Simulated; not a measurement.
# WN₂: a line through an energy map

One table from this session's results is given with a row withheld; the runs are named, their logs left out.

Method: DFT PBE+D3(BJ), scalar-relativistic, plane waves, PAW.

17 further runs of the same task are left out: 17 set aside as unsound or not needed.

## The system as given

The structure is trigonal, space group R-3m (No. 166). Conventional cell: a = 3.006 Å, b = 3.006 Å, c = 14.223 Å, α = 90.00°, β = 90.00°, γ = 120.00°. W (site symmetry -3m) is surrounded by 6 N at 2.02 Å. Around N (site symmetry 3m) lie 3 W at 2.02 Å.

Coordinates:

```cif
data_structure
_symmetry_space_group_name_H-M 'P 1'
_symmetry_Int_Tables_number 1
_cell_length_a 5.0486
_cell_length_b 5.0486
_cell_length_c 5.0486
_cell_angle_alpha 34.638
_cell_angle_beta 34.638
_cell_angle_gamma 34.638
_cell_volume 37.10
loop_
_atom_site_label
_atom_site_type_symbol
_atom_site_fract_x
_atom_site_fract_y
_atom_site_fract_z
_atom_site_occupancy
W1 W 0.00000 0.00000 0.00000 1
N1 N 0.26017 0.26017 0.26017 1
N2 N 0.73983 0.73983 0.73983 1
```

It is the result of an earlier relaxation at this level (volume 12.37 Å³/atom; gap on the mesh: 0.11 eV).

## The scan

The energy is mapped over two homogeneous strains (x along [1 0 0], y along [1 2 0], z along [0 0 1] of the conventional cell).

First coordinate, strain +e along x and -e along y: 7 values from −7.00 %. Second coordinate, strain +e along z and -e/2 along x and y: 7 values from −4.00 %.

Nothing else is relaxed (fractional coordinates fixed). Energies count from the relaxed crystal. Points are written as (first, second).

Set-up of the first run:

File input.yaml:

```yaml
crystal:
  lattice:
    - [1.53300022, 0.8850780896, 4.5513557539]
    - [-1.53300022, 0.8850780896, 4.5513557539]
    - [0.0, -1.7701561793, 4.5513557539]
  atoms:
    - { symbol: W, position: [0.0, 0.0, 0.0] }
    - { symbol: "N", position: [0.2601709839, 0.2601709839, 0.2601709839] }
    - { symbol: "N", position: [0.7398290161, 0.7398290161, 0.7398290161] }
basis:
  ecutwfc: 520.0
kpoints:
  mp_grid: { grid: [15, 15, 15] }
hamiltonian:
  xc: pbe
  dispersion: d3bj
scf:
  occupations: { method: gaussian, width: 0.03 }
output:
  forces: true
  stress: true
  eigenvalues: true
```

The run is started by

```bash
$ dft run input.yaml --threads 1 --pin off --max-ram 2048MiB --backend cpu --events-out ev --progress --plain --runs-dir out
```

Steps of the session up to this table: Grid point (0.00 %, −4.00 %); Grid point (0.00 %, −2.67 %); Grid point (0.00 %, −1.33 %); Point (0.00 %, 1.33 %); The run at (0.00 %, 2.67 %).

One table of the session follows, with a row left open; its other results are not shown here.

```
strain +e along z and -e/2 along x and y (%)  energy (meV/atom)  slope (meV/atom per %)  pressure (GPa)  band gap on the k-mesh (eV)  largest force on an atom (eV/Å)
                                       −4.00                 18                    −8.8            −4.9                         0.00                             0.19
                                       −2.67                  8                    −6.0            −3.3                         0.02                             0.13
                                       −1.33                2.1                    −3.1            −1.7                         0.07                             0.07
                                        0.00                  0                     0.0             0.0                         0.11                             0.00
                                        1.33                2.2                     3.3             1.8                         0.17                             0.07
                                        2.67                  ?                       ?               ?                            ?                                ?
                                        4.00                 20                    10.2             5.7                         0.28                             0.22
```

Estimate the missing values for strain +e along z and -e/2 along x and y (%) = 2.67.

Worked estimate for «energy (meV/atom)». A straight line through the neighbours (1.33, 2.2) and (4.00, 20) gives 2.2 + (20 − 2.2) × (2.67 − 1.33) / (4.00 − 1.33) = 11; a parabola fitted to 3 rows on both sides gives 9.

**Answer.** energy (meV/atom): 9; slope (meV/atom per %): 6.7; pressure (GPa): 3.7; band gap on the k-mesh (eV): 0.22; largest force on an atom (eV/Å): 0.14. In «energy (meV/atom)» the line misses by +2 and the parabola by +0.

Energies count from the relaxed crystal. Rows without a step come from runs not printed here or follow by symmetry. Slopes come from the forces (and the stress, where the cell changes), not from differences of energies.

To keep in mind: This is one cut through a surface in two coordinates; it holds the lowest point sampled, which need not be a minimum. Spin-orbit coupling is left out, which matters for the bands of W.

Cost: 7 timed runs behind this (inputs of 3 atoms) took 4.2 s to 9.4 min of wall time each (median 4.8 s), on one thread of AMD EPYC 9R45 (Zen 5). For example: PBE+D3(BJ) single point (5 runs), 4.2 to 6.2 s each; PBE+D3(BJ) cell relaxation, 16 s. The times give a sense of scale, and aren't a controlled comparison. The hosts were shared, and the program was a development build.
